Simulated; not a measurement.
Runs of the program on ZrO2. The typed cell holds 9 atoms: a = 5.421 Å, b = 5.426 Å, c = 5.743 Å, α = 107.33°, β = 107.32°, γ = 110.93°. The cell comes from a database or a generator and needn't be the stable form of this composition.

| task | level | U | cell | k mesh | cutoff (eV) | hubbard projectors | double counting | mesh quality | gap on the mesh (eV) | pressure (GPa) | relaxed volume (Å³/atom) | largest force (eV/Å) |
| --- | --- | --- | --- | --- | --- | --- | --- | --- | --- | --- | --- | --- |
| single point | PBE | - | as given | 4 × 4 × 3 | 420 | - | - | coarse | 4.07 | (a) | - | (b) |
| density of states | r2SCAN+U | Zr d U = 8 eV | as given | 5 × 5 × 5 | 500 | ortho-atomic (the default) | fll (the default) | not flagged | 5.67 | 8.0 | - | 0.29 |
| density of states | r2SCAN+U | Zr d U = 6 eV | as given | 5 × 5 × 5 | 500 | ortho-atomic (the default) | fll (the default) | not flagged | 5.68 | 5.7 | - | 0.20 |
| relaxation of cell and atoms | PBE+D3(BJ) | - | relaxed | 6 × 6 × 6 | 420 | - | - | not flagged | 4.03 | 0.0 | 14.85 | - |
| single point | PBE | - | as given | 6 × 6 × 6 | 300 | - | - | not flagged | 4.06 | 2.1 | - | 0.10 |
| relaxation of cell and atoms | BLYP | - | relaxed | 6 × 6 × 6 | 420 | - | - | not flagged | 3.97 | 0.0 | 15.55 | 0.01 |
| density of states | r2SCAN+U | Zr d U = 5 eV | as given | 5 × 5 × 5 | 500 | ortho-atomic (the default) | fll (the default) | not flagged | 5.64 | 4.6 | - | 0.15 |

Alike in all rows: potentials or basis built-in PAW; no spin polarisation; smearing fermi-dirac 0.05 eV.

Question: Estimate the missing entries.

Answer: (a) 2.3; (b) 0.16.

Caveats: some runs use coarse meshes; odd divisions of the mesh miss points on the zone boundary, where band edges often lie, so the gap on the mesh can be too wide (some runs); the PAW data sets come from PBE, with cores solved anew for the run's functional, which leaves a small shift of forces and pressure (some runs); the density of states is complete only up to the lowest level of the last band computed (some runs); the plane-wave basis is chosen anew once the cell has moved, so the energies of steps on either side of that aren't comparable (some runs); the pressure holds a Pulay correction of +20.4 GPa for the finite cutoff (some runs); the cutoff lies under the one recommended for these potentials (some runs).

A k mesh can miss the band edges, and the runs leave out spin-orbit coupling on Zr.

Time and hardware: 7 timed runs behind this (inputs of 9 atoms) needed 4.1 s to 2.3 min of wall time each (median 64 s), on 4 threads of Arm Neoverse N1 or Intel Xeon 6975P-C (Granite Rapids). For example: PBE single point (2 runs), 4.1 to 4.3 s each; PBE+D3(BJ) cell relaxation, 42 s; BLYP cell relaxation, 2.3 min. Launch command: `dft run input.yaml --threads 4 --pin off --max-ram 11264MiB --backend cpu --events-out ev --progress --plain --runs-dir out`. The times give a sense of scale, and aren't a controlled comparison. The hosts were shared with other jobs. The program was a development build.
